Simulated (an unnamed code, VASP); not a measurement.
# CuO2: VASP beside the unnamed code

```
CELL_PARAMETERS angstrom
1.41261 -5.21075 0.00000
1.41261 5.21075 0.00000
0.00000 0.00000 4.34342
ATOMIC_POSITIONS crystal
Cu 0.16725 0.83275 0.75000
Cu 0.83275 0.16725 0.25000
O 0.78897 0.21103 0.75000
O 0.21103 0.78897 0.25000
O 0.55149 0.44851 0.75000
O 0.44851 0.55149 0.25000
```

The cell comes from a database or a generator and needn't be the stable form of this composition.

Alike in both runs: functional PBEsol; k mesh 8 × 8 × 6; occupations fermi-dirac, width 0.05 eV; no spin polarisation.

|  | VASP | unnamed code |
| --- | --- | --- |
| version | VASP 6.6.1 | unnamed code |
| potentials or method | VASP PAW PBE potentials, release 64 (Cu, O) | unnamed-code PAW |
| plane-wave cutoff (eV) | 520 | 420 |
| valence electrons in the cell | 46 | 62 |
| task | single point | density of states |

VASP gave:

| Property | Result |
| --- | --- |
| gap on the k mesh at the Fermi level (eV) | none |
| pressure (GPa) | -7.9 |
| largest component of the traceless stress (GPa) | 1.05 |
| rms of the force components (eV/Å) | 0.158 |

What did the unnamed code give for the same quantities?

gap on the k mesh at the Fermi level (eV): none; pressure (GPa): -8.7; largest component of the traceless stress (GPa): 2.17; rms of the force components (eV/Å): 0.210.

Atom by atom the forces differ by 0.061 eV/Å (rms over components). A gap of «none» marks a metal or a gap that the smearing closes. The two sets of potentials don't hold the same shells in valence.

Caveats: the run has no spin polarisation; semilocal functionals often make such compounds metallic where correlation or magnetic order opens a gap, which also shifts bond lengths; the PAW data sets were made with another functional, which shifts forces and pressure a little (VASP); the pressure holds a Pulay correction of +0.9 GPa for the finite cutoff (unnamed code); the PAW data sets come from PBE, with cores solved anew for the run's functional, which leaves a small shift of forces and pressure (unnamed code); the density of states is complete only up to the lowest level of the last band computed (unnamed code).

How long it took:

- unnamed code: 28 s of wall time on 2 threads of an AMD EPYC 7571, started by `dft run input.yaml --threads 2 --pin off --max-ram 5632MiB --backend cpu --events-out ev --progress --plain --runs-dir out`.

Each run was timed once on a host shared with other jobs, which can slow it. A time includes anything else that the run computed. The unnamed code was a development build. These times show the scale of the cost.
